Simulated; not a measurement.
The system is CsAu.

```
Au Cs
1.0
     4.25800    0.00000    0.00000
     0.00000    4.25800    0.00000
     0.00000    0.00000    4.25800
Au Cs
1 1
Cartesian
  0.0000 0.0000 0.0000
  2.1290 2.1290 2.1290
```

Base run:

| Item | Value |
| --- | --- |
| Program | unnamed code |
| Functional | HSE06 |
| Potentials or basis | built-in PAW |
| Cutoff | 420 eV |
| Density cutoff | 1680 eV |
| k mesh | 4 × 4 × 4 |
| Occupations | fixed |
| Spin | no spin polarisation |

Its results: band gap on the k mesh 1.16 eV, indirect (least direct gap 1.80 eV).

Problem. The run is repeated on the same cell with these changes: functional from HSE06 to PBE0; level from hse06 to pbe0. What comes out?

Solution. Band gap on the k mesh 1.76 eV, indirect (least direct gap 2.40 eV).

Caveats: spin-orbit coupling is left out, which moves the levels of the heavy elements.

Not every run made on this cell is shown here.

Wall-clock times with 2 atoms in the input: HSE06 band structure, 15 s; PBE0 band structure, 18 s. They ran on one NVIDIA H100 GPU, with 2 threads of AMD EPYC 7R13 (Zen 3). Each time covers all that its run computed. The hosts were shared, so the times are rough. The program was a development build.
